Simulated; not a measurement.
# HgS: one input, then a changed one

The cell is COD entry 1011368, as deposited and not checked against the literature; nothing was relaxed.

First run: DFT, PBE, all-electron LAPW, scalar-relativistic.

Command: `dft run input.yaml --threads 1 --pin off --max-ram 2048MiB --backend cpu --events-out ev --progress --plain --runs-dir out` The run took 29 s on 1 thread of AMD EPYC 7R43 64-Core Processor (Zen 3), on a shared host, peak memory 0.42 GiB.

```yaml
crystal:
  lattice:
    - [0.0, 2.929, 2.929]
    - [2.929, 0.0, 2.929]
    - [2.929, 2.929, 0.0]
  atoms:
    - { symbol: Hg, position: [0.0, 0.0, 0.0] }
    - { symbol: S, position: [0.75, 0.75, 0.75] }
kpoints:
  mp_grid: { grid: [8, 8, 8] }
scf:
  occupations: { method: fermi_dirac, width: 0.02 }
hamiltonian:
  xc: pbe
  pseudopotentials: { kind: all_electron, lapw: { basis_error: 0.001 } }
output:
  forces: true
  stress: true
  eigenvalues: true
basis:
  ecutwfc: 400
```

Result: converged; pressure 4.04 GPa; no gap on the k mesh; 7 SCF iterations.

No spin–orbit coupling, which matters for the heavy atoms here.

The input is then changed:

```diff
@@ -11,4 +11,5 @@
 scf:
   occupations: { method: fermi_dirac, width: 0.02 }
+  mixing: { preconditioner: kerker_dos }
 hamiltonian:
   xc: pbe
```

Problem. Predict the outcome of the changed run.

Solution. It converged; energy at zero smearing 0.0 meV/atom from the first run; pressure 4.04 GPa; no gap on the k mesh; 7 SCF iterations.

The results part of its log:

```
SCF 1 converged in 7 iterations: F = -544692.781393 eV  dr2 = 1.99e-8
SCF converged after 7 iterations
Free energy (F): -544692.781393 eV
Harris-Foulkes:  -544692.781393 eV  (|F-HF|=3.42e-8)
Internal energy: -544692.781241 eV  (E = F + TS)
E sigma→0 (E₀):  -544692.781317 eV
Entropy (-TS):   -0.000152 eV (-0.076 meV/atom)
Fermi energy:    10.100385 eV
--- Per-component energies (eV) ---
  E_band       = -6170.777283
  E_kinetic    = 621641.964720
  E_xc         = -10833.925008
  E_electrostatic = -1155500.820953  (all electrons and nuclei)
  E_smearing   = -0.000152  (= −TS)
  E_closure    = 0.000000  (closes the sum)
  E_atoms      = -544688.254852  (free atoms, spherical and without spin; not in F)
  Σ components = -544692.781393   (vs F -544692.781393, Δ=0.00e0)
  Basis errors (estimates in eV, not in F): energy 4.7e-5 per atom: plane waves 1.0e-5 (6.0e-6 summed), levels above the bands 6.9e-233, relativity 7.2e-8, radial functions 3.7e-5, core shells 6.2e-9; eigenvalues (radial functions only) 1.1e-6; not estimated: angular momenta, meshes, grids; target (lapw.basis_error) 1.0e-3; muffin-tin radii S 1.093 Å, Hg 1.444 Å
--- Forces (eV/Å), atoms counted from 1 ---
  atom   1  Hg     0.00000000    -0.00000000    -0.00000000
  atom   2  S     -0.00000000     0.00000000     0.00000000
  max |Σ_I F_I| component: 1.85e-17 eV/Å
--- Stress (GPa, compression-positive) ---
        4.043414       0.000000      -0.000000
        0.000000       4.043414       0.000000
       -0.000000       0.000000       4.043414
  P = ⅓ Tr σ = 4.0434 GPa (40.434 kbar)
--- Band table (eV; the first three rows and the last of 29) ---
  k-point 0: bands = ["-334.3513", "-334.3513", "-334.3484", "-334.3484", "-334.3484", "-195.3412", "-140.1216", "-140.1216", "-140.1216", "-104.1255", "-82.0510", "-82.0510", "-82.0510", "-82.0494", "-82.0494", "-82.0494", "-82.0475", "-52.5956", "-52.5956", "-52.5956", "-3.1712", "3.0059", "3.0059", "3.0059", "3.9128", "3.9128", "9.6398", "10.0864", "10.0864", "10.0864", "16.0934", "16.0934", "16.0934", "20.0471", "21.5333"]
  k-point 1: bands = ["-334.3513", "-334.3513", "-334.3484", "-334.3484", "-334.3484", "-195.3412", "-140.1216", "-140.1216", "-140.1216", "-104.1255", "-82.0510", "-82.0510", "-82.0510", "-82.0494", "-82.0494", "-82.0494", "-82.0475", "-52.5958", "-52.5957", "-52.5957", "-3.0955", "3.0329", "3.0428", "3.0428", "3.9102", "3.9102", "8.5930", "9.9355", "9.9355", "10.8830", "15.7061", "16.2983", "16.2983", "20.9448", "20.9448"]
  k-point 2: bands = ["-334.3513", "-334.3513", "-334.3484", "-334.3484", "-334.3484", "-195.3412", "-140.1216", "-140.1216", "-140.1216", "-104.1255", "-82.0510", "-82.0510", "-82.0510", "-82.0494", "-82.0494", "-82.0494", "-82.0475", "-52.5961", "-52.5957", "-52.5957", "-2.9078", "3.1244", "3.1244", "3.1842", "3.9191", "3.9191", "7.1501", "9.5875", "9.5875", "11.4965", "15.6754", "16.6709", "16.6709", "20.6379", "20.6379"]
  k-point 28: bands = ["-334.3513", "-334.3513", "-334.3484", "-334.3484", "-334.3484", "-195.3412", "-140.1216", "-140.1216", "-140.1216", "-104.1255", "-82.0510", "-82.0510", "-82.0510", "-82.0494", "-82.0494", "-82.0494", "-82.0475", "-52.5963", "-52.5962", "-52.5960", "-2.4520", "3.3449", "3.4926", "3.7879", "3.8524", "4.6849", "4.9524", "7.2810", "7.7732", "13.9052", "15.3909", "16.8389", "17.9634", "20.6878", "22.6627"]
```
